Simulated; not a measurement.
Crystal: CaCl2.

```
CELL_PARAMETERS angstrom
6.40524 0.00000 0.00000
0.00000 6.40524 0.00000
0.00000 0.00000 4.18433
ATOMIC_POSITIONS crystal
Ca 0.00000 0.00000 0.00000
Ca 0.50000 0.50000 0.50000
Cl 0.19680 0.80320 0.50000
Cl 0.30320 0.30320 0.00000
Cl 0.80320 0.19680 0.50000
Cl 0.69680 0.69680 0.00000
```

The cell comes from a database or a generator and needn't be the stable form of this composition.

Base run:

```yaml
Program: an electronic-structure code
Functional: HSE06
Potentials_or_basis: built-in PAW
Cutoff: 420 eV
Density_cutoff: 1680 eV
k_mesh: 4 × 4 × 4
Occupations: fixed
Spin: no spin polarisation
```

Its results: band gap on the k mesh 6.87 eV, direct; largest force 0.022 eV/Å.

Q: The run is repeated on the same cell with these changes: functional from HSE06 to PBE0; level from hse06 to pbe0. What comes out?

A: Band gap on the k mesh 7.61 eV, direct; largest force 0.024 eV/Å.

Caveats: the PAW data sets come from PBE, with cores solved anew for the run's functional, which leaves a small shift of forces and pressure.

Not every run made on this cell is shown here.

Wall-clock times with 6 atoms in the input: HSE06 band structure, 43 s; PBE0 band structure, 61 s. They ran on one NVIDIA H100 GPU, with 2 threads of AMD EPYC 7R13 (Zen 3). Each time covers all that its run computed. The hosts were shared, so the times are rough. The program was a development build.
